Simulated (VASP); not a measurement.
Crystal: Li3BrO.

```
Br O Li
1.0
     4.16140    0.00000    0.00000
     0.00000    4.16140    0.00000
     0.00000    0.00000    4.16140
Br O Li
1 1 3
Cartesian
  2.0807 2.0807 2.0807
  0.0000 0.0000 0.0000
  0.0000 0.0000 2.0807
  0.0000 2.0807 0.0000
  2.0807 0.0000 0.0000
```

The cell isn't the ideal one: volume scaled by 1.08.

```yaml
Program: VASP 6.6.1
Task: relaxation of cell and atoms
Functional: optB86b-vdW
Potentials_or_basis: VASP PAW PBE potentials, release 64 (Br, O, Li_sv)
Cutoff: 600 eV
k_mesh: 5 × 5 × 5
Occupations: gaussian, width 0.1 eV
Spin: spin-orbit coupling, no magnetisation
```

At the start: pressure -5.7 GPa; volume 14.41 Å³/atom.

Task: Where does the relaxation end?

Result: Over 4 steps the energy falls by 41.2 meV/atom and the volume is 12.38 Å³/atom (-14.1 %); space group Pm-3m (No. 221, to 0.05 Å).

The path:
```csv
step,energy change (eV),largest force (eV/Å),pressure (GPa),volume (Å³)
1,0.0000,0.0000,-5.73,72.06
2,-0.1518,0.0000,-3.36,66.82
3,-0.2049,0.0000,-0.57,62.67
4,-0.2061,0.0000,0.06,61.90
```

Final structure:
```
CELL_PARAMETERS angstrom
3.95578 0.00000 0.00000
0.00000 3.95578 0.00000
0.00000 0.00000 3.95578
ATOMIC_POSITIONS crystal
Br 0.50000 0.50000 0.50000
O 0.00000 0.00000 0.00000
Li 0.00000 0.00000 0.50000
Li 0.00000 0.50000 0.00000
Li 0.50000 0.00000 0.00000
```

Caveat: the cutoff is under 1.25 times the usual one of these potentials, so pressure, stress and relaxed cells hold a basis-set (Pulay) error; the PAW data sets were made with another functional, which shifts forces and pressure a little.

Run time: the optB86b-vdW cell relaxation with spin-orbit coupling behind this (5 atoms in its input) took 9.2 min (wall time) on one MPI rank of Intel Xeon Platinum 8488C (Sapphire Rapids). Launch command: `mpirun -np 1 vasp_ncl > vasp.out`. The host was shared with other jobs, which can slow a run.
